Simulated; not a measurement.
**K2SnH12N6: ¹¹⁹Sn Mössbauer parameters**

Cell: a computed structure from the Materials Project (it need not be an observed phase), atoms as given.

Space group R-3:H (No. 148); a = 6.5414, c = 20.1162 Å, γ = 120.00°.

```
site  Wyckoff  site symmetry       x       y       z
   K       6c             3.  0.0000  0.0000  0.1804
  Sn       3a            -3.  0.0000  0.0000  0.0000
  H4      18f              1  0.8493  0.1257  0.4089
 H10      18f              1  0.2846  0.2492  0.7066
   N      18f              1  0.6728  0.0669  0.4009
```

One atom of each set is listed; the run and its k-mesh use a cell of 21 atoms with edges of 7.70, 7.70, 7.70 Å.

All values are calculated (DFT, r2SCAN, plane waves and PAW, scalar-relativistic, 500 eV cutoff, Γ-centred 5×5×5 k-points, Fermi–Dirac smearing 0.02 eV), not measured.

Isomer shifts (against SnO₂) follow from the electron density at the nucleus, δ = α(ρ − ρ₀), with α = 0.093 mm s⁻¹ a₀³ and ρ₀ = 183072.84 a₀⁻³ from a line fitted to 8 measured compounds at this level of theory (rms miss 0.14 mm/s). ΔE_Q = ½eQV_zz(1 + η²/3)^½ with Q = -0.132 b for the 23.9 keV state.

(1) What would the ¹¹⁹Sn spectrum's parameters be?

Answers

(1) 

```tsv
site	atoms	first shell	ρ − ρ₀ (a₀⁻³)	δ (mm/s)	ΔE_Q (mm/s)	η
Sn	1	6 N at 2.23 Å	5.4	0.50	-0.07	0.00
```

The shift of Sn is typical of Sn(IV) in an ionic setting.

The largest force is 0.4 eV/Å, so the atoms aren't at the calculated equilibrium and relaxing them would move these values. Without spin–orbit coupling (the program notes it for Sn) the gradients can shift by some per cent, and by up to a factor of two, as the program warns. With these PAW files V_zz is typically within 2 to 3 % of all-electron values, but misses above 10 % occur on Sn.

Time and hardware: the run behind this (21 atoms in its input) took 65 s (wall time) on one thread of Arm Neoverse V1. Launch command: `dft run input.yaml --threads 1 --pin off --max-ram 2560MiB --backend cpu --events-out ev --progress --plain --runs-dir out`. The host was shared with other jobs. The program was a development build.
